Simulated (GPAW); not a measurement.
# Fe (P6_3/mmc) in GPAW: notebook

Aim: see how the results for Fe move with the level of theory and the settings. Levels: PBE, r2SCAN+D3(BJ). Tasks: single point, relaxation of cell and atoms.

All numbers are computed with GPAW 26.7.0; they aren't measurements. Logs are shortened: lines on timing, memory, paths and dates and some standing lists are left out, and cuts for length are marked. The log counts tension as positive stress, the text compression.

## Step 1: Starting point

The structure is hexagonal, space group P6_3/mmc (No. 194). The conventional cell has a = 2.434 Å, b = 2.434 Å, c = 3.842 Å, α = 90.00°, β = 90.00°, γ = 120.00°. Around Fe (site symmetry -6m2) lie 12 Fe at 2.38 to 2.43 Å.

This isn't the form of Fe at room conditions, which is bcc.

## Step 2: Single point, PBE, collinear spin, ferromagnetic start

The input, Fe.xyz:

```xyz
2
Lattice="2.4341575853 0.0000000000 0.0000000000 -1.2170787927 2.1080423057 0.0000000000 0.0000000000 0.0000000000 3.8419344700" Properties=species:S:1:pos:R:3 pbc="T T T"
Fe     1.2170787928      0.7026807685      2.8814508525
Fe    -0.0000000002      1.4053615372      0.9604836175
```

Potentials or basis: GPAW PAW data sets (gpaw-data 1.2.1), pw.

On the command line:

```console
OMP_NUM_THREADS=1 gpaw run Fe.xyz -p 'mode=PW(600),xc=PBE,kpts={size:(12,12,7),gamma:True},occupations={name:fermi-dirac,width:0.05},nbands=19,convergence={density:1e-05,energy:1e-05},maxiter=150,txt=gpaw.txt' --properties efsMm -w gs.gpw --modify 'atoms.set_initial_magnetic_moments([3.0, 3.0])'
```

The program printed:

```text
__  _  _
 | _ |_)|_||  |
 |__||  | ||/\| - 26.7.0

Input parameters:
  mode=PW(ecut=600.0),
  convergence={'density': 1e-05, 'energy': 1e-05},
  kpts=MonkhorstPack(size=[12, 12, 7], gamma=True),
  maxiter=150,
  nbands=19,
  occupations=Occupations(name='fermi-dirac', width=0.05),
  xc=XC(name='PBE')

Diagonalizing LCAO Hamiltonian
Converting LCAO to pw mode

          Fe

        Fe

Atoms  # Å, Bohr magnetons
|   | symbol |         x |        y |        z |    initial magnetic moments |
|---|--------|-----------|----------|----------|-----------------------------|
| 0 |     Fe |  1.217079 | 0.702681 | 2.881451 | ( 0.0000,  0.0000,  3.0000) |
| 1 |     Fe | -0.000000 | 1.405362 | 0.960484 | ( 0.0000,  0.0000,  3.0000) |

Unit cell  # Å
| periodic |         x |        y |        z |  lengths |     angles |
|----------|-----------|----------|----------|----------|------------|
|      yes |  2.434158 | 0.000000 | 0.000000 | 2.434158 |  90.000000 |
|      yes | -1.217079 | 2.108042 | 0.000000 | 2.434158 |  90.000000 |
|      yes |  0.000000 | 0.000000 | 3.841934 | 3.841934 | 120.000000 |

Number of symmetries: 12
Symmetry operations  # r_c * U_cc + t_c -> r_c
|    | kind |            matrix            |
|----|------|------------------------------|
|  0 |  σ   |  1, 1, 0,  0,-1, 0,  0, 0, 1 |
|  1 |  S6  |  1, 1, 0, -1, 0, 0,  0, 0,-1 |
|  2 |  E   |  1, 0, 0,  0, 1, 0,  0, 0, 1 |
|  3 |  C2  |  1, 0, 0, -1,-1, 0,  0, 0,-1 |
|  4 |  C2  |  0, 1, 0,  1, 0, 0,  0, 0,-1 |
|  5 |  C3  |  0, 1, 0, -1,-1, 0,  0, 0, 1 |
|  6 |  S6  |  0,-1, 0,  1, 1, 0,  0, 0,-1 |
|  7 |  σ   |  0,-1, 0, -1, 0, 0,  0, 0, 1 |
|  8 |  σ   | -1, 0, 0,  1, 1, 0,  0, 0, 1 |
|  9 |  i   | -1, 0, 0,  0,-1, 0,  0, 0,-1 |
| 10 |  C3  | -1,-1, 0,  1, 0, 0,  0, 0, 1 |
| 11 |  C2  | -1,-1, 0,  0, 1, 0,  0, 0,-1 |

BZ-sampling:
  Number of BZ points: 1008
  Number of IBZ points: 112

  Monkhorst-Pack size: [12, 12, 7]
  Monkhorst-Pack shift: [0.041666666666666664, 0.041666666666666664, 0.0]

K-points  # in reciprocal-cell coordinates
|     |                                coordinates |     weight |
|-----|--------------------------------------------|------------|
|   0 | ( -0.00000000,  -0.00000000,   0.00000000) | 0.00099206 |
|   1 | ( -0.00000000,  -0.00000000,   0.14285714) | 0.00198413 |
|   2 | ( -0.00000000,  -0.00000000,   0.28571429) | 0.00198413 |
|   3 | ( -0.00000000,  -0.00000000,   0.42857143) | 0.00198413 |
|   4 | (  0.08333333,  -0.00000000,  -0.42857143) | 0.00595238 |
|   5 | (  0.08333333,  -0.00000000,  -0.28571429) | 0.00595238 |
|   6 | (  0.08333333,  -0.00000000,  -0.14285714) | 0.00595238 |
|   7 | (  0.08333333,  -0.00000000,   0.00000000) | 0.00595238 |
|   8 | (  0.08333333,  -0.00000000,   0.14285714) | 0.00595238 |
|   9 | (  0.08333333,  -0.00000000,   0.28571429) | 0.00595238 |
| ... |                                            |            |
| 111 | (  0.50000000,   0.50000000,   0.42857143) | 0.00595238 |

Plane wave coefficients: 693
Cutoff: 600.0 eV

Spin-components: 2 (collinear spins)
Bands:           19
Projectors:      12
Spin-degeneracy: 1
Datatype:        complex128

Parallelization:
  kpt:    1
  domain: 1
  band:   1

Density:
  Valence electrons: 16.0
  Components: 2
  Grid points: [14 14 24]
  Charge: 0.0  # |e|

Potential:
  Grid points: [14 14 24]

species:
  Fe:
    name:    Iron
    Z:       26.0
    valence: 8
    core:    18
    charge:  0.0  # [|e|]
    compensation charges:
      type: gauss
      rc: 0.33  # [Å]
      lmax: 2
    cutoffs:
      filter: 2.06  # [Å]
      core: 2.67  # [Å]
    projectors
    | kind |    occ | energy [eV] | rcut [Å] |
    |------|--------|-------------|----------|
    |   4s |  2.000 |      -5.291 |    1.164 |
    |   4p |  0.000 |      -1.326 |    1.058 |
    |   3d |  6.000 |      -7.505 |    1.058 |
    |    s |        |      21.920 |    1.164 |
    |    p |        |      25.885 |    1.058 |
    |    d |        |      19.706 |    1.058 |

    Using partial waves for Fe as LCAO basis

Reference energy: -69238.909200  # eV

eigensolver:
  PPCG
  Converge bands: occupied
  niter=2

density mixing:
  MSR1-Mixer
  Pratt-step length: 0.05
  Maximum mixing coefficient: 0.75
  Old densities: 10
  SVD Regularization: 0.005
  Good broyden scale: 1.0
  Trust region scale: 1.0
  Backstep threshold: 4.0
  History deletion threshold: 6.0
  Fourier metric: weight=20.0, sigma=0.015

occupation numbers:
  Fermi-Dirac:
    width: 0.0500  # eV

poisson solver:
  ecut: 4800.0  # eV

xc functional:
  name: PBE with 2 nearest neighbor stencil

convergence criteria:
- Maximum integral of absolute [dens]ity change: 1e-05 electrons / valence electron
- Maximum [total energy] change in last 3 cyles: 1e-05 eV / valence electron
- Maximum integral of absolute [eigenst]ate change: 4e-08 eV^2 / valence electron
maximum number of iterations: 150

SCF iterations
|iter     | |      energy | eigst |  dens |  magmom |
|---------|-|-------------|-------|-------|---------|
|iter:   1| |  -16.739684 | +0.34 |       |  +6.0106|
|iter:   2| |  -16.732030 | -1.88 | -0.80 |  +5.9231|
|iter:   3| |  -16.959562 | -1.96 | -0.84 |  +4.8752|
|iter:   4| |  -17.318315 | -2.19 | -1.09 |  +3.5695|
|iter:   5| |  -16.036241 | -0.99 | -0.99 |  -3.5705|
|iter:   6| |  -17.766744 | -0.98 | -0.69 |  +1.6252|
|iter:   7| |  -17.706326 | -2.68 | -1.10 |  +1.7049|
|iter:   8| |  -17.807920 | -2.34 | -1.21 |  +0.2442|
|iter:   9| |  -17.802430 | -2.33 | -1.62 |  -0.8359|
|iter:  10| |  -17.822828 | -2.99 | -1.44 |  -0.1465|
|iter:  11| |  -17.823575 | -4.51 | -2.21 |  -0.0133|
|iter:  12| |  -17.823568 | -5.51 | -2.85 |  -0.0024|
|iter:  13| |  -17.823570c| -6.68 | -3.60 |  +0.0020|
|iter:  14| |  -17.823570c| -7.54c| -4.14 |  +0.0002|
|iter:  15| |  -17.823570c| -8.22c| -4.82 |  +0.0000|
|iter:  16| |  -17.823570c| -8.84c| -5.32c|  +0.0000|

Converged in 16 steps
Energy contributions relative to reference atoms: (reference = -69238.909200)

Energy contributions:
  Kinetic:          11.482929
  Coulomb:          -9.840694
  Zero:              0.235823
  External:          0.000000
  Xc:              -19.691835
  Entropy:          -0.019589
  Spinorbit:         0.000000
  ----------------------------
  Free energy:     -17.833365
  Extrapolated:    -17.823570

dipole moment: (-0.000012, -0.000021, -0.000038)  # |e|*Ang

Total magnetic moment: (0.000000, 0.000000, 0.000009)

Local magnetic moments
|        x |        y |         z |
|----------|----------|-----------|
| 0.000000 | 0.000000 | -0.000003 |  # Fe   0
| 0.000000 | 0.000000 | -0.000003 |  # Fe   1

Fermi level: 12.269
Eigenvalues  # (at kpt = [-0.000, -0.000, 0.000])
| band index |      eig [eV] | occ [0-1] |      eig [eV] | occ [0-1] |
|------------|---------------|-----------|---------------|-----------|
|          0 |         3.006 |     1.000 |         3.006 |     1.000 |
|          1 |         7.083 |     1.000 |         7.083 |     1.000 |
|          2 |        10.503 |     1.000 |        10.503 |     1.000 |
|          3 |        10.503 |     1.000 |        10.503 |     1.000 |
|          4 |        10.656 |     1.000 |        10.656 |     1.000 |
|          5 |        11.001 |     1.000 |        11.001 |     1.000 |
|          6 |        11.001 |     1.000 |        11.001 |     1.000 |
|          7 |        11.353 |     1.000 |        11.353 |     1.000 |
|          8 |        11.353 |     1.000 |        11.353 |     1.000 |
|          9 |        12.692 |     0.000 |        12.692 |     0.000 |
|         10 |        13.009 |     0.000 |        13.009 |     0.000 |
|         11 |        13.009 |     0.000 |        13.009 |     0.000 |
|         12 |        21.389 |     0.000 |        21.389 |     0.000 |
|         13 |        34.258 |     0.000 |        34.258 |     0.000 |
|         14 |        37.976 |     0.000 |        37.987 |     0.000 |
|         15 |        37.988 |     0.000 |        38.006 |     0.000 |
|         16 |        38.044 |     0.000 |        38.044 |     0.000 |
|        ... |               |           |               |           |
|         18 |        38.356 |     0.000 |        38.567 |     0.000 |

No gap
No difference between direct/indirect transitions

Forces  # eV/Ang
|        x |        y |        z |
|----------|----------|----------|
| -0.00000 |  0.00000 |  0.00008 |  # Fe   0
|  0.00000 | -0.00000 | -0.00008 |  # Fe   1

Stress tensor  # eV/Ang^3
|         x |         y |         z |
|-----------|-----------|-----------|
| -0.084339 | -0.000000 |  0.000000 |
| -0.000000 | -0.084339 | -0.000000 |
|  0.000000 |  0.000000 | -0.099540 |

# Writing to gs.gpw (mode='')
```

Run time: 63 s. Hardware: 1 thread of Arm Neoverse V2, shared host; peak memory 0.19 GiB.

What came out:

* Free energy: -17.8334 eV
* Pressure: 14.3 GPa
* Band gap on the k mesh: none (metal or under the smearing width)
* Net moment: 0.00 μB per cell

Caveat: the starting moments collapsed, and a magnetic state may lie lower.

## Step 3: Relaxation of cell and atoms, r2SCAN+D3(BJ), collinear spin, ferromagnetic start

The input, run.py:

```python
from ase.calculators.mixing import SumCalculator
from ase.filters import FrechetCellFilter
from ase.io import read, write
from ase.optimize import LBFGS
from dftd3.ase import DFTD3
from gpaw import GPAW, PW

atoms = read('Fe.xyz')
atoms.set_initial_magnetic_moments([3.0, 3.0])

calc = GPAW(mode=PW(600),
            xc='MGGA_X_R2SCAN+MGGA_C_R2SCAN',
            kpts={'size': (9, 9, 5), 'gamma': True},
            occupations={'name': 'fermi-dirac', 'width': 0.05},
            nbands=19,
            convergence={'density': 1e-05, 'energy': 1e-05},
            maxiter=150,
            txt='gpaw.txt')
atoms.calc = SumCalculator([calc, DFTD3(method='r2scan', damping='d3bj')])
opt = LBFGS(FrechetCellFilter(atoms), trajectory='relax.traj', logfile='-')
done = opt.run(fmax=0.05, steps=100)
calc.write('gs.gpw')
write('result.traj', atoms)
print('Converged:', done)
print('Cell:', atoms.cell.cellpar().round(4))
print('Volume:', round(atoms.get_volume(), 4))
print(atoms.get_scaled_positions().round(5))
```

Fe.xyz is that of step 2.

Potentials or basis: GPAW PAW data sets (gpaw-data 1.2.1), pw.

On the command line:

```console
OMP_NUM_THREADS=1 python run.py
```

It took 11 min on 1 thread of Arm Neoverse V2, shared host; peak memory 0.61 GiB.

The run converged. Its results:

| Property | Result |
| --- | --- |
| Free energy | -28.8339 eV |
| Relaxed volume | 12.29 Å³/atom |
| Relaxed cell | a = 2.552 Å, b = 2.552 Å, c = 4.361 Å, α = 90.00°, β = 90.00°, γ = 120.00° |
| Space group after relaxing (to 0.05 Å) | P6_3/mmc (No. 194) |
| Energy gained by relaxing | 371.0 meV/atom |
| Ionic steps | 7 |
| Pressure after relaxing | 0.0 GPa |
| Band gap on the k mesh | none (metal or under the smearing width) |
| Net moment | 5.70 μB per cell |
| Site moments | Fe +2.91 μB |
| Dispersion energy per atom | -0.155 eV |

Stress tensor (GPa, compression positive):
```
-0.25  0.00  0.00
 0.00 -0.25  0.00
 0.00  0.00  0.45
```

The path:
```csv
step,energy change (eV),largest force (eV/Å),pressure (GPa),volume (Å³)
1,0.0000,0.0001,54.04,19.71
2,-0.3988,0.0001,29.11,21.17
3,-0.7023,0.0001,6.34,23.56
4,-0.7364,0.0002,1.44,24.49
5,-0.7399,0.0002,-0.91,24.88
6,-0.7402,0.0002,-0.71,24.83
7,-0.7420,0.0005,-0.02,24.59
```

Final structure:
```
CELL_PARAMETERS angstrom
2.55155 0.00000 0.00000
-1.27578 2.20971 0.00000
0.00000 0.00000 4.36069
ATOMIC_POSITIONS crystal
Fe 0.66667 0.33333 0.75001
Fe 0.33333 0.66667 0.24999
```

Levels at points of the mesh, in eV from the Fermi level:
Spin up:
| k point | band 9 | band 10 | band 11 | band 12 | band 13 | band 14 |
| --- | --- | --- | --- | --- | --- | --- |
| (0.00, 0.00, 0.00) | -2.71 | -1.84 | -1.84 | -1.00 | 4.85 | 21.63 |
Spin down:
```
           k point  band 2  band 3  band 4  band 5  band 6  band 7  band 8  band 9
(0.00, 0.00, 0.00)   -4.14   -1.40   -0.46    0.37    0.38    0.71    0.72    1.95
```

Caveat: each step starts from the last one's moments, so a moment once lost doesn't come back; the real-space grid changes only in steps as the cell moves; the volume moved by over 15 % at a fixed basis, so the end points are rough; the PAW data sets were made with another functional, which shifts forces and pressure a little; pairwise dispersion overbinds metals, which lowers pressure and volume.

## Step 4: Single point, PBE, collinear spin, ferromagnetic start

The input, run.py:

```python
from ase.dft.bandgap import bandgap
from ase.io import read, write
from ase.units import GPa
from gpaw import GPAW, PW

atoms = read('Fe.xyz')
atoms.set_initial_magnetic_moments([3.0, 3.0])

calc = GPAW(mode=PW(600),
            xc='PBE',
            kpts={'size': (20, 20, 11), 'gamma': True},
            occupations={'name': 'fermi-dirac', 'width': 0.05},
            nbands=19,
            convergence={'density': 1e-05, 'energy': 1e-05},
            maxiter=80,
            txt='gpaw.txt')
atoms.calc = calc
energy = atoms.get_potential_energy()
forces = atoms.get_forces()
stress = atoms.get_stress()
calc.write('gs.gpw')
write('result.traj', atoms)
print(f'Energy: {energy:.6f} eV')
print('Forces (eV/A):')
print(forces.round(4))
print('Stress (GPa):', (stress / GPa).round(3))
print('Moments:', calc.get_magnetic_moments().round(3))
print('Fermi level:', round(calc.get_fermi_level(), 4), 'eV')
print(f'Gap: {bandgap(calc)[0]:.4f} eV, direct: {bandgap(calc, direct=True)[0]:.4f} eV')
```

Fe.xyz is that of step 3.

On the command line:

```console
OMP_NUM_THREADS=1 python run.py
```

Wall time 4 min (1 thread of Arm Neoverse V2, shared host); peak memory 0.37 GiB.

The run converged. Its results:

- Free energy: -17.8318 eV
- Pressure: 14.4 GPa
- Band gap on the k mesh: none (metal or under the smearing width)
- Net moment: 0.00 μB per cell

Stress tensor (GPa, compression positive):
```
13.93  0.00  0.00
 0.00 13.93  0.00
 0.00  0.00 15.27
```

Levels at points of the mesh, in eV from the Fermi level:
Spin up:
```
           k point  band 6  band 7  band 8  band 9  band 10  band 11
(0.00, 0.00, 0.00)   -1.26   -1.26   -0.90   -0.90     0.44     0.75
(0.50, 0.50, 0.00)   -1.62   -1.13    0.86    1.10     1.15     2.78
```
Spin down:
```tsv
k point	band 4	band 5	band 6	band 7	band 8	band 9	band 10	band 11	band 12	band 13
(0.00, 0.00, 0.00)	-1.75	-1.60	-1.26	-1.26	-0.90	-0.90	0.44	0.75	0.75	9.13
(0.50, 0.50, 0.00)	-2.22	-2.08	-1.62	-1.13	0.86	1.10	1.15	2.78	4.99	11.54
```

Caveat: the starting moments collapsed, and a magnetic state may lie lower.
